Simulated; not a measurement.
# SrFeO3 (Pm-3m): further runs

One crystal, SrFeO3, is run at these levels: PBEsol; tasks: single point, equation of state.

Program: an electronic-structure code. These are calculated values, not measurements. Logs are shortened: lines on timing, memory, paths and dates and some standing lists are left out, and cuts for length are marked.

### Step 1. The crystal as given

It takes space group Pm-3m (No. 221, cubic). Conventional cell: a = 3.829 Å, b = 3.829 Å, c = 3.829 Å, α = 90.00°, β = 90.00°, γ = 90.00°. Sr (site symmetry m-3m) has 12 O at 2.71 Å as nearest neighbours. Fe (site symmetry m-3m) is surrounded by 6 O at 1.91 Å. Around O (site symmetry 4/mmm) lie 2 Fe at 1.91 Å.

The cell is a database's computed one.

### Step 2. Single point, PBEsol, collinear spin, ferromagnetic start, 10.55 Å³/atom (volume scaled by 0.94)

Input file input.yaml:

```yaml
crystal:
  lattice:
    - [3.7506528048, 0.0, 0.0]
    - [0.0, 3.7506528048, 0.0]
    - [0.0, 0.0, 3.7506528048]
  atoms:
    - { symbol: Sr, position: [0.0, 0.0, 0.0] }
    - { symbol: Fe, position: [0.5, 0.5, 0.5], spin: 3.0 }
    - { symbol: O, position: [0.5, 0.5, 0.0] }
    - { symbol: O, position: [0.5, 0.0, 0.5] }
    - { symbol: O, position: [0.0, 0.5, 0.5] }
kpoints:
  mp_grid: { grid: [7, 7, 7] }
scf:
  occupations: { method: fermi_dirac, width: 0.05 }
hamiltonian:
  xc: pbesol
  pseudopotentials: { kind: all_electron, lapw: { basis_error: 0.002 } }
magnetization:
  spin_polarized: true
output:
  forces: true
  stress: true
  eigenvalues: true
```

Potentials or basis: all-electron LAPW, scalar-relativistic.

Command:

```sh
$ dft run input.yaml --threads 4 --pin off --max-ram 14336MiB --backend cpu --events-out ev --progress --plain --runs-dir out
```

What it wrote:

```text
Warning: RAYON_NUM_THREADS=4 ignored (pool sized by the plan → 4); use --threads N
LAPW: plane waves up to 10.681 Å⁻¹, error target 2.0e-3 eV per atom; small_component_spin mean_spin; O in spheres of 0.844 Å, 8 of its electrons in bands, Dirac shells []; Fe in spheres of 1.031 Å, 16 of its electrons in bands, Dirac shells []; Sr in spheres of 1.031 Å, 28 of its electrons in bands, Dirac shells [] (how accurate: hamiltonian.pseudopotentials.lapw.basis_error, Limitations)
Engine: dft, x86_64-unknown-linux-gnu
Pseudopotentials: kind: all_electron
Pseudopotential: Sr, LAPW, valence charge 28, lapw/all_electron/scalar/gaussian/Sr, Koelling and Harmon's equation, gaussian nucleus
Pseudopotential: Fe, LAPW, valence charge 16, lapw/all_electron/scalar/gaussian/Fe, Koelling and Harmon's equation, gaussian nucleus
Pseudopotential: O, LAPW, valence charge 8, lapw/all_electron/scalar/gaussian/O, Koelling and Harmon's equation, gaussian nucleus
Functional definition: PBEsol
  exchange = pbesol_x
  correlation = pbesol_c
Crystal: 5 atoms, lattice volume = 52.762 Å³
Basis set: ecut = 434.6266425189703 eV, 1045 PW (Γ), exchange–correlation at level 2
Bands: 43, of which v1, the nominal top of the filled ones, is band 34 counted from 1 (33 counted from 0)
Symmetry: 48 space group operations
Space group: Pm-3m (ITA 221), of the structure as read, at distance tolerance 3.8e-5 Å
Magnetic group: BNS 221.92 (UNI 1594), of the structure as read, at distance tolerance 3.8e-5 Å
k-points: 20 of 343
Non-local potential: Sr, projectors of the file, none
Non-local potential: Fe, projectors of the file, none
Non-local potential: O, projectors of the file, none
Initial density: superposition of atomic densities (chi_scale 0.1, normalization cell, long waves kept (reshape's long-wave potential 0.00 eV rms))
Starting moments: Σ|m| = 3 μB on 1 of 5 sites
Initial wavefunctions: plane waves of lowest kinetic energy (no species holds an atomic orbital)
Functional: x = pbesol(κ = 0.804, μ = 0.12345679012345678), c = pbesol(β = 0.046)
iter 1 solved again at ethr=1.13e-2 eV; its pass at ethr=1.00e-1 eV (dr2=7.71e0 eV) is discarded
[... 17 lines left out ...]
SCF iter  12: F=—  HF=-127197.785029 eV  |F-HF|=—  |Δ(HF+E_count)|=   6.11e-9  Δρ=3.91e-6 (↑3.31e-6 ↓3.91e-6)  dr2=4.12e-8  dr2_m=1.17e-10  M=3.176 μB ∫|m|=3.255 μB  β_m=0.97  ethr=5.13e-10  ⟨swp⟩=2.9  Hψ=5011  notcnv=0
SCF iter  13: F=-127197.785030 eV  HF=-127197.785030 eV  |F-HF|=7.49e-9  |Δ(HF+E_count)|=   1.74e-8  Δρ=1.40e-6 (↑1.19e-6 ↓1.40e-6)  dr2=5.40e-9  dr2_m=1.21e-11  M=3.176 μB ∫|m|=3.255 μB  ethr=6.05e-11  ⟨swp⟩=2.0  Hψ=4939  notcnv=0
SCF 1 converged in 13 iterations: F = -127197.785030 eV  dr2 = 5.40e-9
SCF converged after 13 iterations
Magnetization: 3.1761 μB (35.5880 up, 32.4120 down)
Absolute magnetization: 3.2550 μB (∫|ρ↑−ρ↓|)
Spin contamination: 0.0403 ħ² per cell (⟨S²⟩ above its minimum at these occupations)
Per-site moments (μB) at R_I (Å): [(0.008841473713779635, 1.031217404188155), (2.5685644161075434, 1.031217404188155), (0.14628402119428774, 0.8441089702673041), (0.14628402119428774, 0.8441089702673041), (0.14628402119428774, 0.8441089702673041)]
Free energy (F): -127197.785030 eV
Harris-Foulkes:  -127197.785030 eV  (|F-HF|=7.49e-9)
Internal energy: -127197.772562 eV  (E = F + TS)
E sigma→0 (E₀):  -127197.778796 eV
Entropy (-TS):   -0.012468 eV (-2.494 meV/atom)
Fermi energy:    12.932060 eV
--- Per-component energies (eV) ---
  E_band       = -6310.669345
  E_kinetic    = 130218.805704
  E_xc         = -4980.345332
  E_electrostatic = -252436.232934  (all electrons and nuclei)
  E_smearing   = -0.012468  (= −TS)
  E_closure    = 0.000000  (closes the sum)
  E_atoms      = -127160.058941  (free atoms, spherical and without spin; not in F)
  Σ components = -127197.785030   (vs F -127197.785030, Δ=0.00e0)
  Basis errors (estimates in eV, not in F): energy 9.1e-4 per atom: plane waves 8.3e-4 (4.8e-4 summed), levels above the bands 1.1e-102, relativity 1.2e-7, radial functions 7.9e-5, core shells 1.1e-6; eigenvalues (radial functions only) 1.0e-5; not estimated: angular momenta, meshes, grids; target (lapw.basis_error) 2.0e-3; muffin-tin radii O 0.844 Å, Fe 1.031 Å, Sr 1.031 Å
--- Forces (eV/Å), atoms counted from 1 ---
  atom   1  Sr    -0.00000000    -0.00000000     0.00000000
  atom   2  Fe     0.00000000    -0.00000000     0.00000000
  atom   3  O      0.00000000    -0.00000000     0.00000000
  atom   4  O      0.00000000    -0.00000000    -0.00000000
  atom   5  O      0.00000000     0.00000000    -0.00000000
  max |Σ_I F_I| component: 1.12e-29 eV/Å
--- Stress (GPa, compression-positive) ---
        3.908685      -0.000000       0.000000
       -0.000000       3.908685       0.000000
        0.000000       0.000000       3.908685
  P = ⅓ Tr σ = 3.9087 GPa (39.087 kbar)
--- Band table (eV; the first three rows and the last of 40) ---
  k-point 0 ↑: bands = ["-490.6075", "-490.6075", "-490.6075", "-311.8184", "-234.4196", "-234.4196", "-234.4196", "-106.6197", "-106.6197", "-106.6189", "-106.6189", "-106.6189", "-76.7551", "-42.8935", "-42.8935", "-42.8935", "-19.8070", "-6.2557", "-4.6137", "-4.6137", "-1.8872", "-1.8872", "-1.8872", "8.0092", "8.0092", "8.0092", "9.3751", "9.3751", "9.3751", "10.6899", "10.6899", "10.6899", "11.0591", "11.0591", "11.5819", "11.5819", "11.5819", "17.8453", "17.8453", "19.4713", "20.7822", "20.7822", "20.7822"]
  k-point 1 ↑: bands = ["-490.6075", "-490.6075", "-490.6075", "-311.8184", "-234.4196", "-234.4196", "-234.4196", "-106.6198", "-106.6198", "-106.6189", "-106.6189", "-106.6189", "-76.7550", "-42.8941", "-42.8935", "-42.8935", "-19.7982", "-6.2506", "-4.6944", "-4.6034", "-1.8685", "-1.8685", "-1.7347", "7.5142", "7.9833", "7.9833", "9.0876", "9.0876", "9.3815", "10.4673", "10.4840", "10.8779", "10.8779", "11.0648", "11.6230", "11.6230", "12.3682", "18.2275", "18.2501", "19.9650", "20.8094", "21.1014", "21.1014"]
  k-point 2 ↑: bands = ["-490.6075", "-490.6075", "-490.6075", "-311.8184", "-234.4196", "-234.4196", "-234.4196", "-106.6198", "-106.6197", "-106.6189", "-106.6189", "-106.6189", "-76.7550", "-42.8955", "-42.8934", "-42.8934", "-19.7785", "-6.2754", "-4.7880", "-4.5800", "-1.8258", "-1.8258", "-1.4396", "6.6280", "7.9411", "7.9411", "8.6021", "8.6021", "9.3961", "9.8000", "10.0796", "11.0041", "11.0041", "11.0697", "11.8503", "11.8503", "13.2823", "19.1548", "19.2143", "20.8735", "21.2302", "21.8494", "21.8494"]
  k-point 19 ↓: bands = ["-490.4822", "-490.4822", "-490.4822", "-311.8167", "-234.4176", "-234.4176", "-234.4176", "-106.6173", "-106.6173", "-106.6167", "-106.6167", "-106.6167", "-73.6644", "-39.8931", "-39.8930", "-39.8930", "-19.6821", "-4.6705", "-4.4847", "-4.4847", "-2.2090", "-2.2090", "-2.0765", "5.7598", "7.2387", "7.2387", "8.1593", "8.2978", "8.2978", "12.2283", "12.2283", "12.3365", "14.2763", "14.2943", "14.2943", "17.4766", "17.4766", "20.0408", "20.1006", "20.1006", "22.7429", "22.7429", "24.0027"]
```

It took 20 s on 4 threads of AMD EPYC 7R43 (Zen 3), shared host; peak memory 0.65 GiB.

Results:

```
Free energy            : -127197.7850 eV
Pressure               : 3.9 GPa
Band gap on the k mesh : none (metal or under the smearing width)
Net moment             : 3.18 μB per cell
Absolute moment        : 3.25 μB per cell
Site moments           : Sr +0.01; Fe +2.57; O +0.15 μB
```

Caveat: a cell with one magnetic atom can't hold antiferromagnetic order, which such compounds often take; semilocal functionals often make such compounds metallic where correlation or magnetic order opens a gap, which also shifts bond lengths.

### Step 3. Single point, PBEsol, collinear spin, ferromagnetic start, 10.78 Å³/atom (volume scaled by 0.96)

Changes to input.yaml since step 2:

```diff
@@ -2,5 +2,5 @@
   lattice:
-    - [3.7506528048, 0.0, 0.0]
-    - [0.0, 3.7506528048, 0.0]
-    - [0.0, 0.0, 3.7506528048]
+    - [3.777066723, 0.0, 0.0]
+    - [0.0, 3.777066723, 0.0]
+    - [0.0, 0.0, 3.777066723]
   atoms:
```

Potentials or basis: all-electron LAPW, scalar-relativistic.

Command:

```sh
$ dft run input.yaml --threads 4 --pin off --max-ram 14336MiB --backend cpu --events-out ev --progress --plain --runs-dir out
```

It took 20 s on 4 threads of AMD EPYC 7R43 (Zen 3), shared host; peak memory 0.66 GiB.

Results (log left out):

| Item | Value |
| --- | --- |
| Free energy | -127197.7986 eV |
| Pressure | 0.0 GPa |
| Band gap on the k mesh | none (metal or under the smearing width) |
| Net moment | 3.21 μB per cell |
| Absolute moment | 3.29 μB per cell |
| Site moments | Sr +0.01; Fe +2.61; O +0.15 μB |

Caveat: a cell with one magnetic atom can't hold antiferromagnetic order, which such compounds often take; semilocal functionals often make such compounds metallic where correlation or magnetic order opens a gap, which also shifts bond lengths.

### Step 4. Single point, PBEsol, collinear spin, ferromagnetic start, 11.00 Å³/atom (volume scaled by 0.98)

Changes to input.yaml since step 3:

```diff
@@ -2,5 +2,5 @@
   lattice:
-    - [3.777066723, 0.0, 0.0]
-    - [0.0, 3.777066723, 0.0]
-    - [0.0, 0.0, 3.777066723]
+    - [3.8031162822, 0.0, 0.0]
+    - [0.0, 3.8031162822, 0.0]
+    - [0.0, 0.0, 3.8031162822]
   atoms:
```

Command:

```sh
$ dft run input.yaml --threads 4 --pin off --max-ram 14336MiB --backend cpu --events-out ev --progress --plain --runs-dir out
```

Wall time 18 s (4 threads of AMD EPYC 7R43 (Zen 3), shared host); peak memory 0.65 GiB.

It converged, with:

| Quantity | Value |
| --- | --- |
| Free energy | -127197.7862 eV |
| Pressure | -3.4 GPa |
| Band gap on the k mesh | none (metal or under the smearing width) |
| Net moment | 3.24 μB per cell |
| Absolute moment | 3.33 μB per cell |
| Site moments | Sr +0.01; Fe +2.64; O +0.15 μB |

Caveat: a cell with one magnetic atom can't hold antiferromagnetic order, which such compounds often take; semilocal functionals often make such compounds metallic where correlation or magnetic order opens a gap, which also shifts bond lengths.

### Step 5. Single point, PBEsol, collinear spin, ferromagnetic start, 11.23 Å³/atom

Changes to input.yaml since step 4:

```diff
@@ -2,5 +2,5 @@
   lattice:
-    - [3.8031162822, 0.0, 0.0]
-    - [0.0, 3.8031162822, 0.0]
-    - [0.0, 0.0, 3.8031162822]
+    - [3.8288137933, 0.0, 0.0]
+    - [0.0, 3.8288137933, 0.0]
+    - [0.0, 0.0, 3.8288137933]
   atoms:
```

Command:

```sh
$ dft run input.yaml --threads 4 --pin off --max-ram 14336MiB --backend cpu --events-out ev --progress --plain --runs-dir out
```

It took 25 s on 4 threads of AMD EPYC 7R43 (Zen 3), shared host; peak memory 0.65 GiB.

The run converged. Its results:

* Free energy: -127197.7519 eV
* Pressure: -6.2 GPa
* Band gap on the k mesh: none (metal or under the smearing width)
* Net moment: 3.34 μB per cell
* Absolute moment: 3.42 μB per cell
* Site moments: Sr +0.01; Fe +2.73; O +0.15 μB

Caveat: a cell with one magnetic atom can't hold antiferromagnetic order, which such compounds often take; semilocal functionals often make such compounds metallic where correlation or magnetic order opens a gap, which also shifts bond lengths.

### Step 6. Single point, PBEsol, collinear spin, ferromagnetic start, 11.45 Å³/atom (volume scaled by 1.02)

Changes to input.yaml since step 5:

```diff
@@ -2,5 +2,5 @@
   lattice:
-    - [3.8288137933, 0.0, 0.0]
-    - [0.0, 3.8288137933, 0.0]
-    - [0.0, 0.0, 3.8288137933]
+    - [3.854170915, 0.0, 0.0]
+    - [0.0, 3.854170915, 0.0]
+    - [0.0, 0.0, 3.854170915]
   atoms:
```

Potentials or basis: all-electron LAPW, scalar-relativistic.

Command:

```sh
$ dft run input.yaml --threads 4 --pin off --max-ram 14336MiB --backend cpu --events-out ev --progress --plain --runs-dir out
```

Wall time 25 s (4 threads of AMD EPYC 7R43 (Zen 3), shared host); peak memory 0.63 GiB.

The run converged. Its results:

```yaml
Free_energy: -127197.7023 eV
Pressure: -7.8 GPa
Band_gap_on_the_k_mesh: none (metal or under the smearing width)
Net_moment: 3.59 μB per cell
Absolute_moment: 3.64 μB per cell
Site_moments: Sr +0.01; Fe +2.92; O +0.17 μB
```

Caveat: a cell with one magnetic atom can't hold antiferromagnetic order, which such compounds often take; semilocal functionals often make such compounds metallic where correlation or magnetic order opens a gap, which also shifts bond lengths.

### Step 7. Single point, PBEsol, collinear spin, ferromagnetic start, 11.67 Å³/atom (volume scaled by 1.04)

Changes to input.yaml since step 6:

```diff
@@ -2,5 +2,5 @@
   lattice:
-    - [3.854170915, 0.0, 0.0]
-    - [0.0, 3.854170915, 0.0]
-    - [0.0, 0.0, 3.854170915]
+    - [3.8791987002, 0.0, 0.0]
+    - [0.0, 3.8791987002, 0.0]
+    - [0.0, 0.0, 3.8791987002]
   atoms:
```

Command:

```sh
$ dft run input.yaml --threads 4 --pin off --max-ram 14336MiB --backend cpu --events-out ev --progress --plain --runs-dir out
```

Wall time 21 s (4 threads of AMD EPYC 7R43 (Zen 3), shared host); peak memory 0.64 GiB.

It converged, with:

```yaml
Free_energy: -127197.6418 eV
Pressure: -9.6 GPa
Band_gap_on_the_k_mesh: none (metal or under the smearing width)
Net_moment: 3.75 μB per cell
Absolute_moment: 3.79 μB per cell
Site_moments: Sr +0.01; Fe +3.04; O +0.18 μB
```

Caveat: a cell with one magnetic atom can't hold antiferromagnetic order, which such compounds often take; semilocal functionals often make such compounds metallic where correlation or magnetic order opens a gap, which also shifts bond lengths.

### Step 8. Single point, PBEsol, collinear spin, ferromagnetic start, 11.90 Å³/atom (volume scaled by 1.06)

Changes to input.yaml since step 7:

```diff
@@ -2,5 +2,5 @@
   lattice:
-    - [3.8791987002, 0.0, 0.0]
-    - [0.0, 3.8791987002, 0.0]
-    - [0.0, 0.0, 3.8791987002]
+    - [3.9039076383, 0.0, 0.0]
+    - [0.0, 3.9039076383, 0.0]
+    - [0.0, 0.0, 3.9039076383]
   atoms:
```

Command:

```sh
$ dft run input.yaml --threads 4 --pin off --max-ram 14336MiB --backend cpu --events-out ev --progress --plain --runs-dir out
```

Wall time 21 s (4 threads of AMD EPYC 7R43 (Zen 3), shared host); peak memory 0.64 GiB.

It converged, with:

```yaml
Free_energy: -127197.5665 eV
Pressure: -11.9 GPa
Band_gap_on_the_k_mesh: none (metal or under the smearing width)
Net_moment: 3.80 μB per cell
Absolute_moment: 3.83 μB per cell
Site_moments: Sr +0.01; Fe +3.08; O +0.18 μB
```

Caveat: a cell with one magnetic atom can't hold antiferromagnetic order, which such compounds often take; semilocal functionals often make such compounds metallic where correlation or magnetic order opens a gap, which also shifts bond lengths.

### Step 9. Equation of state, PBEsol, collinear spin, ferromagnetic start

Potentials or basis: all-electron LAPW, scalar-relativistic.

This step only gathers the single runs of the series.

Results:

| Quantity | Value |
| --- | --- |
| Equilibrium volume | 10.77 Å³/atom (rough: see the caveat) |
| Bulk modulus | 173 GPa (rough) |

Energy against volume, from the lowest point:
| volume (Å³/atom) | energy (meV/atom) |
| --- | --- |
| 10.552 | 2.71 |
| 10.777 | 0.00 |
| 11.001 | 2.48 |
| 11.226 | 9.34 |
| 11.450 | 19.26 |
| 11.675 | 31.35 |
| 11.899 | 46.42 |

Caveat: the fit is doubtful: noisy points or a state that changes with volume.
